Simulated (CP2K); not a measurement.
**HF/3-21G run of CHF3 (trifluoromethane)**

Aim: the vertical electron affinity of CHF3 (trifluoromethane) at HF/3-21G, from 2 runs. 

The calculation is run with CP2K 2026.2.

1 further run of the same task is left out (it didn't finish).

**What was measured.**

NIST CCCBDB quotes, for the gas: dipole moment 1.65 D.

The results are compared with them further down.

### Step 1. The system as given

The species is CHF3 (5 atoms), meant as a singlet with charge 0. As SMILES, `FC(F)F`. The shape is that of a PBE0-D4/def2-TZVP optimisation.

Bond lengths: F1–C2 1.331 Å, C2–F3 1.331 Å, C2–F4 1.331 Å, C2–H5 1.093 Å. Angles: F1–C2–F3 108.5°, F1–C2–F4 108.5°, F3–C2–F4 108.5°, F1–C2–H5 110.4°, F3–C2–H5 110.4°, F4–C2–H5 110.4°.

### Step 2. A single-point energy at HF/3-21G

Contents of molecule.inp:

```
&GLOBAL
 PROJECT molecule
 RUN_TYPE ENERGY
 PRINT_LEVEL MEDIUM
&END GLOBAL

&FORCE_EVAL
 METHOD QUICKSTEP
 &DFT
  BASIS_SET_FILE_NAME ./3_21g.basis
  POTENTIAL_FILE_NAME POTENTIAL
  CHARGE 0
  MULTIPLICITY 1
  &QS
   METHOD GAPW
   EPS_DEFAULT 1.0E-10
  &END QS
  &MGRID
   CUTOFF 280
   REL_CUTOFF 50
   NGRIDS 4
  &END MGRID
  &POISSON
   PERIODIC NONE
   POISSON_SOLVER WAVELET
  &END POISSON
  &SCF
   SCF_GUESS ATOMIC
   EPS_SCF 1.0E-07
   MAX_SCF 150
   ADDED_MOS 10
   &DIAGONALIZATION
    ALGORITHM STANDARD
   &END DIAGONALIZATION
   &MIXING
    METHOD DIRECT_P_MIXING
    ALPHA 0.4
   &END MIXING
  &END SCF
  &XC
   &XC_FUNCTIONAL NONE
   &END XC_FUNCTIONAL
   &HF
    FRACTION 1
    &SCREENING
     EPS_SCHWARZ 1.0E-10
     SCREEN_ON_INITIAL_P F
    &END SCREENING
    &INTERACTION_POTENTIAL
     POTENTIAL_TYPE COULOMB
    &END INTERACTION_POTENTIAL
    &MEMORY
     MAX_MEMORY 1050
    &END MEMORY
   &END HF
  &END XC
  &PRINT
   &MOMENTS
    PERIODIC F
    REFERENCE COM
    MAX_MOMENT 1
   &END MOMENTS
   &MO ON
    ENERGIES T
    OCCUPATION_NUMBERS T
    NDIGITS 6
    &EACH
     QS_SCF 0
    &END EACH
    ADD_LAST NUMERIC
   &END MO
   &LOWDIN ON
   &END LOWDIN
   &HIRSHFELD OFF
   &END HIRSHFELD
  &END PRINT
 &END DFT
 &SUBSYS
  &CELL
   ABC [angstrom] 12.1 12.1 12.1
   PERIODIC NONE
  &END CELL
  &COORD
   F      5.243960     5.566080     7.119305
   C      5.932110     5.952140     6.046935
   F      6.959960     5.122010     5.882645
   F      5.140040     5.860690     4.980695
   H      6.286980     6.977990     6.170985
  &END COORD
  &KIND F
   BASIS_SET 3-21G
   POTENTIAL ALL
   LEBEDEV_GRID 194
   RADIAL_GRID 100
  &END KIND
  &KIND C
   BASIS_SET 3-21G
   POTENTIAL ALL
   LEBEDEV_GRID 194
   RADIAL_GRID 100
  &END KIND
  &KIND H
   BASIS_SET 3-21G
   POTENTIAL ALL
   LEBEDEV_GRID 194
   RADIAL_GRID 100
  &END KIND
 &END SUBSYS
&END FORCE_EVAL
```

On the command line:

```
$ OMP_NUM_THREADS=1 cp2k.psmp -i molecule.inp > molecule.out 2>&1
```

The program printed:

```text
CP2K| version string:                                       CP2K version 2026.2
[...]
 GLOBAL| Method name                                                        CP2K
[...]
 GLOBAL| Run type                                                         ENERGY
[...]
 DFT| Spin restricted Kohn-Sham (RKS) calculation                            RKS
 DFT| Multiplicity                                                             1
[...]
 DFT| Charge                                                                   0
[...]
 QS| Method:                                                                GAPW
[...]
 QS| Density cutoff [a.u.]:                                                140.0
[...]
 QS| Relative density cutoff [a.u.]:                                        25.0
[...]
                             - Atoms:                                          5
[...]
                             - Spherical basis functions:                     38
[...]
 Number of electrons:                                                         34
[...]
     1 P_Mix/Diag. 0.40E+00    1.2     0.91444560      -335.5481957364 -3.36E+02
[...]
    16 DIIS/Diag.  0.13E-06    0.6     0.00000002      -334.9520859471 -2.27E-13
  *** SCF run converged in    16 steps ***
[...]
  Overlap energy of the core charge distribution:               0.00000088461836
  Self energy of the core charge distribution:               -344.21338963231517
  Core Hamiltonian energy:                                    -19.52691798051111
  Hartree energy:                                              83.26459065815179
  Exchange-correlation energy:                                  0.00000000000000
  Hartree-Fock Exchange energy:                               -35.75271399498212
[...]
                     Mulliken Population Analysis
 #  Atom  Element  Kind  Atomic population                           Net charge
       1     F        1          9.398115                             -0.398115
       2     C        2          5.017126                              0.982874
       3     F        1          9.398115                             -0.398115
       4     F        1          9.398118                             -0.398118
       5     H        3          0.788526                              0.211474
 # Total charge                             34.000000                 -0.000000
[...]
  Dipole moment [Debye]
    X=  0.6578680E+00 Y=  0.1901639E+01 Z=  0.2300314E+00  Total=      2.0253236
 ENERGY| Total FORCE_EVAL ( QS ) energy [hartree]           -334.952085947066962
[...]
```

It took 12 s on 1 thread of Arm Neoverse V2, shared host; peak memory 0.74 GiB.

### Step 3. The doublet anion at the same level

Contents of calc.inp:

```
&GLOBAL
   PROJECT_NAME calc
   RUN_TYPE ENERGY
   PRINT_LEVEL MEDIUM
&END

&FORCE_EVAL
   METHOD QUICKSTEP
   &DFT
      BASIS_SET_FILE_NAME ./3_21g.basis
      POTENTIAL_FILE_NAME POTENTIAL
      CHARGE -1
      MULTIPLICITY 2
      UKS T
      ! Quickstep
      &QS
         METHOD GAPW
         EPS_DEFAULT 1.0E-10
      &END
      ! plane-wave cutoff in Ry
      &MGRID
         CUTOFF 280
         REL_CUTOFF 50
         NGRIDS 4
      &END
      &POISSON
         PERIODIC NONE
         POISSON_SOLVER WAVELET
      &END
      &SCF
         SCF_GUESS ATOMIC
         EPS_SCF 1.0E-06
         MAX_SCF 30
         &OT
            MINIMIZER CG
            PRECONDITIONER FULL_ALL
         &END
         &OUTER_SCF
            EPS_SCF 1.0E-06
            MAX_SCF 8
         &END
      &END
      &XC
         &XC_FUNCTIONAL NONE
         &END
         &HF
            FRACTION 1
            &SCREENING
               EPS_SCHWARZ 1.0E-10
            &END
            &MEMORY
               MAX_MEMORY 1050
            &END
         &END
      &END
      ! extra output
      &PRINT
         &MOMENTS
            PERIODIC F
            REFERENCE COM
            MAX_MOMENT 1
         &END
         &MO_CUBES
            NLUMO 5
            NHOMO -1
            WRITE_CUBE F
         &END
         &LOWDIN ON
         &END
         &HIRSHFELD OFF
         &END
      &END
   &END
   ! structure
   &SUBSYS
      &CELL
         ABC 12.1 12.1 12.1
         PERIODIC NONE
      &END
      &COORD
         UNIT bohr
         F     -1.2635654    -0.6230427     2.0393735
         C      0.0368497     0.1065050     0.0128879
         F      1.9792047    -1.4622134    -0.2975752
         F     -1.4599457    -0.0663105    -2.0020137
         H      0.7074568     2.0450805     0.2473085
      &END
      &TOPOLOGY
         &CENTER_COORDINATES
         &END
      &END
      &KIND F
         BASIS_SET 3-21G
         POTENTIAL ALL
         LEBEDEV_GRID 194
         RADIAL_GRID 100
      &END
      &KIND C
         BASIS_SET 3-21G
         POTENTIAL ALL
         LEBEDEV_GRID 194
         RADIAL_GRID 100
      &END
      &KIND H
         BASIS_SET 3-21G
         POTENTIAL ALL
         LEBEDEV_GRID 194
         RADIAL_GRID 100
      &END
   &END
&END
```

On the command line:

```
$ OMP_NUM_THREADS=1 cp2k.psmp -i calc.inp -o calc.out
```

The program printed:

```text
CP2K| version string:                                       CP2K version 2026.2
[...]
 GLOBAL| Method name                                                        CP2K
[...]
 GLOBAL| Run type                                                         ENERGY
[...]
 DFT| Spin unrestricted (spin-polarized) Kohn-Sham calculation               UKS
 DFT| Multiplicity                                                             2
[...]
 DFT| Charge                                                                  -1
[...]
 QS| Method:                                                                GAPW
[...]
 QS| Density cutoff [a.u.]:                                                140.0
[...]
 QS| Relative density cutoff [a.u.]:                                        25.0
[...]
                             - Atoms:                                          5
[...]
                             - Spherical basis functions:                     38
[...]
 Number of electrons:                                                         18
[...]
     1 OT CG       0.15E+00    1.3     0.38609550      -311.1001805272 -3.11E+02
[...]
    10 OT CG       0.76E+00    0.9     0.00000066      -334.6951798195 -4.20E-09
  *** SCF run converged in    10 steps ***
[...]
  Overlap energy of the core charge distribution:               0.00000088461885
  Self energy of the core charge distribution:               -344.21338963231517
  Core Hamiltonian energy:                                    -18.63551220716603
  Hartree energy:                                              82.99466262682867
  Exchange-correlation energy:                                  0.00000000000000
  Hartree-Fock Exchange energy:                               -36.15703803736902
[...]
                     Mulliken Population Analysis
 #  Atom  Element  Kind  Atomic population (alpha,beta) Net charge  Spin moment
       1     F        1         4.736451     4.745713    -0.482164    -0.009261
       2     C        2         2.476846     2.457256     1.065897     0.019590
       3     F        1         4.736450     4.745715    -0.482165    -0.009265
       4     F        1         4.736451     4.745716    -0.482167    -0.009266
       5     H        3         1.313802     0.305600    -0.619402     1.008202
 # Total charge and spin       18.000000    17.000000    -1.000000     1.000000
[...]
  Dipole moment [Debye]
    X= -0.1526489E+01 Y= -0.4412763E+01 Z= -0.5335736E+00  Total=      4.6997180
[...]
 HOMO - LUMO gap [eV] :   25.133205
 ENERGY| Total FORCE_EVAL ( QS ) energy [hartree]           -334.695179819466318
[...]
```

Wall time 63 s (1 thread of Arm Neoverse V2, shared host); peak memory 0.78 GiB.

### Step 4. What came out

At HF/3-21G:

| quantity | value |
| --- | --- |
| singlet CHF3: total energy | -334.95209 Eh |
| singlet CHF3: dipole moment | 2.03 D |
| singlet CHF3: HOMO energy | -15.90 eV |
| singlet CHF3: LUMO energy | 7.63 eV |
| singlet CHF3: HOMO–LUMO gap | 23.53 eV |
| doublet anion: total energy | -334.69518 Eh |
| doublet anion: HOMO energy (highest over α and β) | 6.37 eV |
| doublet anion: LUMO energy (lowest over α and β) | 18.31 eV |
| doublet anion: ⟨S²⟩ | 0.753 |
| vertical electron affinity (to the doublet anion) | -6.991 eV |

What this shows: The anion lies 6.99 eV (675 kJ/mol) above the neutral: the electron isn't bound at this level, and such a value depends on the basis. Without diffuse functions anions come out too high. Hartree–Fock misses the correlation that binds many anions. At HF/3-21G: The measured dipole moment is 1.65 D (NIST CCCBDB); the computed value is 0.38 D (23 %) too high. The HOMO (doublet anion) lies at positive energy, 6.37 eV: the electron is unbound at this level or held by a compact basis; values depend on the basis.
